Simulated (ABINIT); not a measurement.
Crystal: Ta2Se.

```
CELL_PARAMETERS angstrom
3.37500 0.00000 0.00000
0.00000 3.37500 0.00000
0.00000 0.00000 9.83200
ATOMIC_POSITIONS crystal
Ta 0.00000 0.50000 0.92240
Ta 0.50000 0.00000 0.07760
Ta 0.00000 0.50000 0.24470
Ta 0.50000 0.00000 0.75530
Se 0.00000 0.50000 0.63350
Se 0.50000 0.00000 0.36650
```

- Program: ABINIT 10.8.3 (patched build)
- Task: single point
- Functional: PBE
- Potentials or basis: JTH PAW PBE v2.0
- Cutoff: 517 eV
- k mesh: 8 × 8 × 3
- Occupations: fermi-dirac, width 0.05 eV
- Spin: no spin polarisation

On this cell: pressure 3.0 GPa; largest force 0.133 eV/Å; band gap on the k mesh none (metal or under the smearing width).

The same run follows on a disturbed copy (atoms moved at random, drawn with an rms of 0.05 Å):

```
Ta Se
1.0
     3.37500    0.00000    0.00000
     0.00000    3.37500    0.00000
     0.00000    0.00000    9.83200
Ta Se
4 2
Direct
  0.01131 0.50496 0.92141
  0.50422 0.00030 0.07730
  0.99011 0.50114 0.24311
  0.49263 0.00820 0.75870
  0.00789 0.48307 0.63635
  0.49440 0.98971 0.37074
```

What does the disturbed cell give?

The energy (extrapolated to zero smearing) moves by +9.6 meV/atom; pressure 3.5 GPa; largest force 0.667 eV/Å; band gap on the k mesh none (metal or under the smearing width).

Forces in eV/Å, atoms in the order of the input:
```
Ta  -0.312 -0.158  0.538
Ta   0.024  0.055  0.042
Ta   0.123 -0.139  0.188
Ta   0.434 -0.472 -0.182
Se  -0.270  0.537 -0.286
Se   0.001  0.178 -0.299
```

Stress tensor (GPa, compression positive):
```
 3.35 -0.28  0.48
-0.28  3.27 -0.37
 0.48 -0.37  3.98
```

Run times: of two timed runs behind this (PBE single point; inputs of 6 atoms), the shorter needed 7.6 min of wall time and the longer 25 min, on one thread of Intel Xeon at 2.5 GHz (Skylake/Cascade Lake). Launch command: `abinit run.abi > log 2>&1`. The hosts were shared with other jobs.
